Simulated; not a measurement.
**HfH₂: checking dH/dP = V**

These are results of DFT PBE, scalar-relativistic, plane waves, PAW, not measurements. (420 eV cutoff, 16×16×16 k-mesh, Gaussian smearing of 0.10 eV, no spin polarisation)

The relaxed crystal:

```
CELL_PARAMETERS angstrom
-1.74561 1.74561 2.15422
1.74561 -1.74561 2.15422
1.74561 1.74561 -2.15422
ATOMIC_POSITIONS crystal
Hf 0.00000 0.00000 0.00000
H 0.75000 0.25000 0.50000
H 0.25000 0.75000 0.50000
```

Cell and atoms were relaxed at each target pressure within the start's symmetry (I4/mmm), at zero temperature; other phases can be more stable under pressure. H = E + PV with P the target; E is the free energy at the smearing used, whose derivative the pressure is, per atom and counted from zero pressure. The mesh named is that at zero pressure; some other pressures ran on another.

Spin–orbit coupling is left out, which can shift energies with elements as heavy as these.

```csv
P (GPa),V (Å³/atom),E − E0 (meV),H − H0 (meV)
0,8.752,0.0,0.0
1,8.692,0.2,54.4
4,8.520,2.9,215.6
12,8.135,21.8,631.1
25,7.640,77.9,1270.0
50,6.959,233.7,2405.5
90,6.231,545.2,4045.5
```

Thermodynamics gives dH/dP = V along a relaxed path. Integrate V over P by the trapezoid rule and compare with the computed enthalpies.

With 1 eV/Å³ = 160.22 GPa, each step adds the mean volume times ΔP / 160.22:
```csv
P (GPa),∫V dP (meV),H − H0 (meV),difference (meV)
1,54.4,54.4,0.0
4,215.6,215.6,0.0
12,631.4,631.1,0.2
25,1271.4,1270.0,1.4
50,2410.3,2405.5,4.8
90,4056.9,4045.5,11.4
```

V(P) curves upward, so the trapezoid rule runs high; integrating a smooth curve through the same points puts that excess at about 11.0 meV at 90 GPa, against the 11.4 meV found.

At 90 GPa, how much of the enthalpy change is stored energy and how much is the PV term?

E rises by 545 meV/atom and PV is 90 × 6.231 / 160.22 = 3500 meV/atom, so PV makes 87 % of ΔH. So between rival structures at high pressure a small difference in volume can outweigh the difference in energy: 1 % of this volume is worth 35.0 meV/atom at this pressure.

What bulk modulus do the lowest pressures give?

From the pressures that the runs reached, -1.01 GPa (8.814 Å³) and 1.00 GPa (8.692 Å³), B = −ΔP/Δln V = 2.01 / 0.0140 = 144 GPa, a mean over that range.

Timing: 8 of the runs behind this (inputs of 3 atoms) needed 27 to 68 s of wall time each (median 43 s), on one thread of Arm Neoverse V1 (where recorded). Among them: PBE cell relaxation, 50 s. Some hosts were shared, so the times are rough. The program was a development build.
